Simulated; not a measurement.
# HfTe2 (P-3m1): further runs, part 2 of 2

The steps go on from the part before.

## 3. Relaxation of cell and atoms, BLYP+D3(BJ)

File input.yaml:

```yaml
crystal:
  lattice:
    - [3.9924001523, 0.0, 0.0]
    - [-1.9962000762, 3.457519954, 0.0]
    - [0.0, 0.0, 7.03236271]
  atoms:
    - { symbol: Hf, position: [0.0, 0.0, 0.0] }
    - { symbol: Te, position: [0.6666666667, 0.3333333333, 0.75269935] }
    - { symbol: Te, position: [0.3333333333, 0.6666666667, 0.24730065] }
hamiltonian:
  xc: blyp
  pseudopotentials: { kind: paw }
  dispersion: d3bj
kpoints:
  mp_grid: { grid: [8, 8, 4] }
scf:
  occupations: { method: fermi_dirac, width: 0.05 }
output:
  forces: true
  stress: true
  eigenvalues: true
relax:
  f_tol: 0.01
  max_steps: 40
  cell: { stress_tol: 0.05 }
```

Potentials or basis: built-in PAW.

Run with:

```bash
$ dft run input.yaml --threads 2 --pin off --max-ram 5632MiB --backend cpu --events-out ev --progress --plain --runs-dir out
```

Log:

```text
Warning: RAYON_NUM_THREADS=2 ignored (pool sized by the plan → 2); use --threads N
Engine: dft, x86_64-unknown-linux-gnu
Pseudopotentials: kind: paw
Pseudopotential: Hf, paw, valence charge 26, recommended cutoff 420 eV (normal), Hf.paw
Pseudopotential: Te, paw, valence charge 16, recommended cutoff 420 eV (normal), Te.paw
Functional definition: BLYP
  parameter beta = 0.0042
  parameter a = 0.04918
  parameter b = 0.132
  parameter c = 0.2533
  parameter d = 0.349
  exchange = b88_x(beta = beta)
  correlation = lyp_c(a = a, b = b, c = c, d = d)
Crystal: 3 atoms, lattice volume = 97.073 Å³
[... 115 lines left out ...]
--- Forces (eV/Å), atoms counted from 1 ---
  atom   1  Hf    -0.00000000    -0.00000000     0.00000000
  atom   2  Te    -0.00000000     0.00000000    -0.00465133
  atom   3  Te     0.00000000     0.00000000     0.00465133
  max |Σ_I F_I| component: 2.31e-18 eV/Å
--- Stress (GPa, compression-positive) ---
       -0.007478      -0.000000      -0.000000
       -0.000000      -0.007478      -0.000000
       -0.000000      -0.000000       0.011751
  P = ⅓ Tr σ = -0.0011 GPa (-0.011 kbar)
--- Band table (eV; the first three rows and the last of 35) ---
  k-point 0: bands = ["-50.5016", "-23.9557", "-23.9557", "-23.9544", "-23.9544", "-23.9400", "-23.9389", "-23.9371", "-23.9371", "-23.9367", "-23.9367", "-19.1302", "-19.1302", "-19.1277", "-0.4380", "-0.4137", "-0.4109", "-0.3997", "-0.3997", "-0.3937", "-0.3937", "-0.0250", "1.6572", "6.9848", "10.2256", "10.2256", "12.8297", "12.8297", "12.8411", "13.2307", "13.3443", "13.3443", "16.0442", "16.0442", "16.9643"]
  k-point 1: bands = ["-50.5016", "-23.9583", "-23.9583", "-23.9517", "-23.9517", "-23.9398", "-23.9391", "-23.9376", "-23.9376", "-23.9362", "-23.9362", "-19.1302", "-19.1302", "-19.1278", "-0.4400", "-0.4137", "-0.4124", "-0.3997", "-0.3997", "-0.3937", "-0.3937", "0.1538", "1.3246", "7.6400", "10.2817", "10.2817", "11.3297", "12.6224", "12.6224", "13.3267", "13.3267", "13.7411", "16.4074", "16.4074", "17.2016"]
  k-point 2: bands = ["-50.5016", "-23.9595", "-23.9595", "-23.9504", "-23.9504", "-23.9396", "-23.9393", "-23.9379", "-23.9379", "-23.9359", "-23.9359", "-19.1302", "-19.1302", "-19.1278", "-0.4414", "-0.4137", "-0.4132", "-0.3998", "-0.3998", "-0.3937", "-0.3937", "0.5329", "0.8082", "8.8683", "9.7374", "10.3440", "10.3440", "12.4308", "12.4308", "13.3072", "13.3072", "13.8525", "16.8057", "16.8057", "17.5375"]
  k-point 34: bands = ["-50.4998", "-23.9607", "-23.9558", "-23.9556", "-23.9499", "-23.9369", "-23.9365", "-23.9358", "-23.9344", "-23.9344", "-23.9341", "-19.1925", "-19.1710", "-19.1019", "-0.4246", "-0.4240", "-0.4086", "-0.4011", "-0.3996", "-0.3981", "-0.3927", "1.6366", "1.8274", "7.9092", "8.3497", "9.0235", "9.4070", "10.3779", "10.6872", "13.5585", "14.3842", "14.4264", "16.4412", "17.5102", "18.1395"]
--- Relaxed structure (5 steps of the walk, 5 accepted, 1 SCFs on fresh bases) ---
  F+E_penalty+E_count = -29744.97521844 eV   max|allowed force component| = 4.651e-3 eV/Å   (the final SCF, on the basis selected at the relaxed cell)
  cell:  # Å, volume = 86.7335 Å³
    - [3.937140897194432, 2.8467931204646352e-11, 7.025437811224768e-18]
    - [-1.9685704486218698, 3.4096640352348007, -1.4050875622449524e-17]
    - [1.2374868500339365e-17, -2.143390097921352e-17, 6.460920987432691]
  atoms:
    - { symbol: Hf, position: [4.4053274466358235e-35, -3.2493207535919134e-35, 0.0] }
    - { symbol: Te, position: [0.6666666666666666, 0.3333333333333333, 0.7267982456363962] }
    - { symbol: Te, position: [0.3333333333333333, 0.6666666666666667, 0.2732017543636039] }
```

Run time: 28 s. Hardware: 2 threads of Intel Xeon at 2.70GHz, shared host; peak memory 0.48 GiB.

What came out:

| Property | Result |
| --- | --- |
| Free energy | -29744.9752 eV |
| Relaxed volume | 28.91 Å³/atom |
| Relaxed cell | a = 3.937 Å, b = 3.937 Å, c = 6.461 Å, α = 90.00°, β = 90.00°, γ = 120.00° |
| Space group after relaxing (to 0.05 Å) | P-3m1 (No. 164) |
| Energy gained by relaxing | 44.6 meV/atom |
| Ionic steps | 6 |
| Pressure after relaxing | 0.0 GPa |
| Largest force after relaxing | 0.005 eV/Å |
| Band gap on the k mesh | none (metal or under the smearing width) |

Forces in eV/Å, atoms in the order of the input:
```
Hf   0.000  0.000  0.000
Te   0.000  0.000 -0.005
Te   0.000  0.000  0.005
```

The path:
```csv
step,energy change (eV),largest force (eV/Å),volume (Å³)
1,0.0000,0.3884,97.07
2,-0.0745,0.5753,88.78
3,-0.1234,0.2294,88.31
4,-0.1345,0.0429,86.21
5,-0.1353,0.0044,86.73
6,-0.1337,0.0047,86.73
```

Final structure:
```cif
data_structure
_symmetry_space_group_name_H-M 'P 1'
_symmetry_Int_Tables_number 1
_cell_length_a 3.9371
_cell_length_b 3.9371
_cell_length_c 6.4609
_cell_angle_alpha 90.000
_cell_angle_beta 90.000
_cell_angle_gamma 120.000
_cell_volume 86.73
loop_
_atom_site_label
_atom_site_type_symbol
_atom_site_fract_x
_atom_site_fract_y
_atom_site_fract_z
_atom_site_occupancy
Hf1 Hf 0.00000 0.00000 0.00000 1
Te1 Te 0.66667 0.33333 0.72680 1
Te2 Te 0.33333 0.66667 0.27320 1
```

Caveat: the plane-wave basis is chosen anew once the cell has moved, so the energies of steps on either side of that aren't comparable; the PAW data sets come from PBE, with cores solved anew for the run's functional, which leaves a small shift of forces and pressure. The run has no spin-orbit coupling, so splittings on Hf, Te are missing.

## 4. Relaxation of cell and atoms, BLYP+D4

input.yaml, as its differences from that of step 3:

```diff
@@ -12,3 +12,3 @@
   pseudopotentials: { kind: paw }
-  dispersion: d3bj
+  dispersion: d4
 kpoints:
@@ -21,2 +21,6 @@
   eigenvalues: true
+  write_density: true
+  write_potential: true
+  elf: true
+  volumetric_format: npy
 relax:
```

Run with:

```bash
$ dft run input.yaml --threads 2 --pin off --max-ram 5632MiB --backend cpu --events-out ev --progress --plain --runs-dir out
```

It took 34 s on 2 threads of Intel Xeon at 2.70GHz, shared host; peak memory 0.49 GiB.

It converged, with:

| Property | Result |
| --- | --- |
| Free energy | -29744.0313 eV |
| Relaxed volume | 30.66 Å³/atom |
| Relaxed cell | a = 3.994 Å, b = 3.994 Å, c = 6.658 Å, α = 90.00°, β = 90.00°, γ = 120.00° |
| Space group after relaxing (to 0.05 Å) | P-3m1 (No. 164) |
| Energy gained by relaxing | 15.2 meV/atom |
| Ionic steps | 6 |
| Pressure after relaxing | 0.0 GPa |
| Band gap on the k mesh | none (metal or under the smearing width) |

Forces on the atoms (eV/Å):
```
Hf   0.000  0.000  0.000
Te   0.000  0.000 -0.002
Te   0.000  0.000  0.002
```

The path:
```tsv
step	energy change (eV)	largest force (eV/Å)	volume (Å³)
1	0.0000	0.3755	97.07
2	-0.0357	0.0195	94.56
3	-0.0455	0.0639	92.18
4	-0.0463	0.0256	91.89
5	-0.0464	0.0020	91.99
6	-0.0456	0.0021	91.99
```

Final structure:
```yaml
crystal:
  lattice:
    - [3.99426, 0.00000, 0.00000]
    - [-1.99713, 3.45913, 0.00000]
    - [0.00000, 0.00000, 6.65775]
  atoms:
    - { symbol: Hf, position: [0.00000, 0.00000, 0.00000] }
    - { symbol: Te, position: [0.66667, 0.33333, 0.73583] }
    - { symbol: Te, position: [0.33333, 0.66667, 0.26417] }
```

Levels at points of the mesh, in eV from the Fermi level:
```csv
k point,band 27,band 28,band 29,band 30,band 31,band 32
"(0.00, 0.00, 0.00)",0.13,0.25,0.25,0.80,0.82,0.82
"(0.00, 0.00, -0.50)",-2.17,-0.03,-0.03,0.80,0.80,1.29
"(0.00, -0.50, 0.00)",-2.59,-2.20,-1.44,0.08,2.19,2.25
"(0.00, -0.50, -0.50)",-2.46,-1.13,-0.98,-0.11,2.19,2.26
```

Caveat: the plane-wave basis is chosen anew once the cell has moved, so the energies of steps on either side of that aren't comparable; the PAW data sets come from PBE, with cores solved anew for the run's functional, which leaves a small shift of forces and pressure. The run has no spin-orbit coupling, so splittings on Hf, Te are missing.

## 5. Single point, PBE

File input.yaml:

```yaml
crystal:
  lattice:
    - [3.9924001523, 0.0, 0.0]
    - [-1.9962000762, 3.457519954, 0.0]
    - [0.0, 0.0, 7.03236271]
  atoms:
    - { symbol: Hf, position: [0.0, 0.0, 0.0] }
    - { symbol: Te, position: [0.6666666667, 0.3333333333, 0.75269935] }
    - { symbol: Te, position: [0.3333333333, 0.6666666667, 0.24730065] }
hamiltonian:
  xc: pbe
  pseudopotentials: { kind: paw }
kpoints:
  mp_grid: { grid: [8, 8, 4] }
scf:
  occupations: { method: gaussian, width: 0.029 }
output:
  forces: true
  stress: true
  eigenvalues: true
```

Run with:

```bash
$ dft run input.yaml --threads 2 --pin off --max-ram 5632MiB --backend cpu --events-out ev --progress --plain --runs-dir out
```

Wall time 3.9 s (2 threads of Intel Xeon at 2.70GHz, shared host); peak memory 0.46 GiB.

It converged, with:

```yaml
Free_energy: -29683.7471 eV
Pressure: 0.7 GPa
Largest_force: 0.223 eV/Å
Band_gap_on_the_k_mesh: none (metal or under the smearing width)
```

Forces in eV/Å, atoms in the order of the input:
```
Hf   0.000  0.000  0.000
Te   0.000  0.000 -0.223
Te   0.000  0.000  0.223
```

Stress tensor (GPa, compression positive):
```
0.28 0.00 0.00
0.00 0.28 0.00
0.00 0.00 1.49
```

Levels at points of the mesh, in eV from the Fermi level:
```csv
k point,band 25,band 26,band 27,band 28,band 29,band 30,band 31,band 32,band 33,band 34
"(0.00, 0.00, 0.00)",-2.24,-2.24,-0.27,0.25,0.25,0.82,0.84,0.84,3.94,3.94
"(0.00, 0.00, -0.50)",-2.24,-2.21,-2.21,0.12,0.12,0.82,0.82,1.29,4.26,4.26
"(0.00, -0.50, 0.00)",-3.50,-2.66,-2.38,-2.25,-1.32,0.07,2.29,2.30,3.37,4.55
"(0.00, -0.50, -0.50)",-3.95,-2.63,-2.38,-1.39,-1.10,-0.12,2.29,2.31,3.74,3.89
```

Caveat: this functional lacks dispersion, which binds the layers, so the pressure and a relaxed spacing across them are unreliable. The run has no spin-orbit coupling, so splittings on Hf, Te are missing.

## 6. Single point, PBE

input.yaml, as its differences from that of step 5:

```diff
@@ -15,3 +15,3 @@
 scf:
-  occupations: { method: gaussian, width: 0.029 }
+  occupations: { method: gaussian, width: 0.03 }
 output:
```

Potentials or basis: built-in PAW.

Run with:

```bash
$ dft run input.yaml --threads 2 --pin off --max-ram 5632MiB --backend cpu --events-out ev --progress --plain --runs-dir out
```

Wall time 6.3 s (2 threads of Intel Xeon at 2.70GHz, shared host); peak memory 0.46 GiB.

Results (log left out):

```yaml
Free_energy: -29683.7472 eV
Pressure: 0.7 GPa
Largest_force: 0.223 eV/Å
Band_gap_on_the_k_mesh: none (metal or under the smearing width)
```

Forces on the atoms (eV/Å):
```
Hf   0.000  0.000  0.000
Te   0.000  0.000 -0.223
Te   0.000  0.000  0.223
```

Stress tensor (GPa, compression positive):
```
0.28 0.00 0.00
0.00 0.28 0.00
0.00 0.00 1.49
```

Levels at points of the mesh, in eV from the Fermi level:
```csv
k point,band 27,band 28,band 29,band 30,band 31,band 32
"(0.00, 0.00, 0.00)",-0.27,0.26,0.26,0.82,0.84,0.84
"(0.00, 0.00, -0.50)",-2.21,0.13,0.13,0.82,0.82,1.29
"(0.00, -0.50, 0.00)",-2.38,-2.25,-1.32,0.08,2.29,2.30
"(0.00, -0.50, -0.50)",-2.38,-1.39,-1.09,-0.12,2.29,2.31
```

Caveat: this functional lacks dispersion, which binds the layers, so the pressure and a relaxed spacing across them are unreliable. The run has no spin-orbit coupling, so splittings on Hf, Te are missing.

## 7. The runs side by side

| task | level | cell | smearing | gap on the mesh (eV) | pressure (GPa) | relaxed volume (Å³/atom) | largest force (eV/Å) |
| --- | --- | --- | --- | --- | --- | --- | --- |
| single point | PBE | as given | gaussian 0.015 eV | none | 0.7 | - | 0.22 |
| relaxation of cell and atoms | BLYP+D3(BJ) | relaxed | fermi-dirac 0.05 eV | none | 0.0 | 28.91 | - |
| relaxation of cell and atoms | BLYP+D4 | relaxed | fermi-dirac 0.05 eV | none | 0.0 | 30.66 | - |
| single point | PBE | as given | gaussian 0.029 eV | none | 0.7 | - | 0.22 |
| single point | PBE | as given | gaussian 0.03 eV | none | 0.7 | - | 0.22 |

Alike in all rows: potentials or basis built-in PAW; no spin polarisation; k mesh 8 × 8 × 4; cutoff (eV) 420.

Every run on the cell as given and a fine mesh finds a metal.

Caveats: this functional lacks dispersion, which binds the layers, so the pressure and a relaxed spacing across them are unreliable (some runs); the plane-wave basis is chosen anew once the cell has moved, so the energies of steps on either side of that aren't comparable (some runs); the PAW data sets come from PBE, with cores solved anew for the run's functional, which leaves a small shift of forces and pressure (some runs).

Total energies depend on the potentials used, so only differences within one code and one set of settings carry meaning.
